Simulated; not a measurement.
**Coordination and ⁴⁷Ti quadrupole coupling in SrTi₄P₆O₂₄**

Cell: a computed structure from the Materials Project (it need not be an observed phase).

Space group R-3:H (No. 148); a = 8.4799, c = 22.7759 Å, γ = 120.00°.

| site | Wyckoff | site symmetry | x | y | z |
| --- | --- | --- | --- | --- | --- |
| Sr | 3a | -3. | 0.0000 | 0.0000 | 0.0000 |
| Ti2 | 6c | 3. | 0.0000 | 0.0000 | 0.3561 |
| Ti4 | 6c | 3. | 0.0000 | 0.0000 | 0.8503 |
| P | 18f | 1 | 0.0478 | 0.3844 | 0.4149 |
| O12 | 18f | 1 | 0.7869 | 0.8482 | 0.4021 |
| O18 | 18f | 1 | 0.1541 | 0.6698 | 0.5759 |
| O23 | 18f | 1 | 0.6829 | 0.1547 | 0.5279 |
| O29 | 18f | 1 | 0.1477 | 0.9330 | 0.6964 |

One atom of each set is listed; the run and its k-mesh use a cell of 35 atoms with edges of 9.03, 9.03, 9.03 Å.

Level of theory: DFT, r2SCAN, plane waves and PAW, scalar-relativistic, 500 eV cutoff, Γ-centred 3×3×3 k-points, Fermi–Dirac smearing 0.02 eV.

Q(⁴⁷Ti) = 302.0 mb.

Problem. Rank these Ti sites by |C_Q|, smallest first.
A. Ti2: 6 O at 1.92–2.01 Å
B. Ti4: 6 O at 1.89–2.04 Å

Solution. B (4.17 MHz, η = 0.00), A (5.77 MHz, η = 0.00).

An axis of threefold or higher order runs through Ti4 and Ti2, so V_zz lies along it and η is zero. Like point charges on the first shell alone (each adding as 1/d³) would put Ti4 above Ti2: the covalent part of each bond and the atoms beyond the first shell count as well.

At this cell the principal stresses reach 5 GPa in size with r2SCAN, which can matter for small gradients. The largest force is 0.3 eV/Å, so the atoms aren't at the calculated equilibrium and relaxing them would move these values.

The run behind this (35 atoms in its input) took 78 s of wall time on one thread of Intel Xeon 6975P-C (Granite Rapids). Command: `dft run input.yaml --threads 1 --pin off --max-ram 2560MiB --backend cpu --events-out ev --progress --plain --runs-dir out`. The host was shared, and the program was a development build.
